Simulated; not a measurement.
# Equation of state of Yb

```cif
data_structure
_symmetry_space_group_name_H-M 'P6_3/mmc'
_symmetry_Int_Tables_number 194
_cell_length_a 3.8529
_cell_length_b 3.8529
_cell_length_c 6.3770
_cell_angle_alpha 90.000
_cell_angle_beta 90.000
_cell_angle_gamma 120.000
_cell_volume 81.98
loop_
_atom_site_label
_atom_site_type_symbol
_atom_site_symmetry_multiplicity
_atom_site_Wyckoff_symbol
_atom_site_fract_x
_atom_site_fract_y
_atom_site_fract_z
_atom_site_occupancy
Yb1 Yb 2 c 0.66667 0.33333 0.75000 1
```

The runs use the primitive cell with vectors (3.853, 0.000, 0.000), (-1.926, 3.337, 0.000), (0.000, 0.000, 6.377) Å, to which the k mesh refers.

Structure from Materials Project entry mp-141 (possibly hypothetical), not relaxed further.

Semilocal functionals without a Hubbard term describe localised f shells poorly; where the shell is localised, the real material differs.

No spin–orbit coupling, which matters for the heavy atoms here.

Levels of theory: DFT, r2SCAN, all-electron LAPW, scalar-relativistic; DFT, r2SCAN, PAW with the program's default frozen-core files, scalar-relativistic.

For LAPW: a Γ-centred 12×12×7 k mesh, Fermi–Dirac smearing of 0.03 eV, basis error target 1 meV/atom, no spin polarisation. PAW takes a cutoff of 500 eV at this cell (files made with PBE, cores remade for this functional). The runs share mesh, smearing and spin set-up. Plane-wave (PAW) pressures include the program's estimate of the Pulay term.

The cell above is scaled evenly, with fractional coordinates and shape held.

```csv
V/V(cell),V (Å³/atom),"P, LAPW (GPa)","P, PAW (GPa)","free energy over the lowest listed, PAW (meV/atom)"
0.9405,38.552,-1.53,-1.55,0.0
0.9700,39.761,-1.92,-1.93,13.2
1.0000,40.991,-2.27,-2.28,29.4
1.0300,42.221,-2.58,-2.59,48.1
1.0600,43.451,-2.85,-2.86,69.0
```

Cost: 10 timed runs behind this (inputs of 2 atoms) took 27 to 62 s of wall time each (median 37 s), on one thread (processor not recorded). The program was a development build.
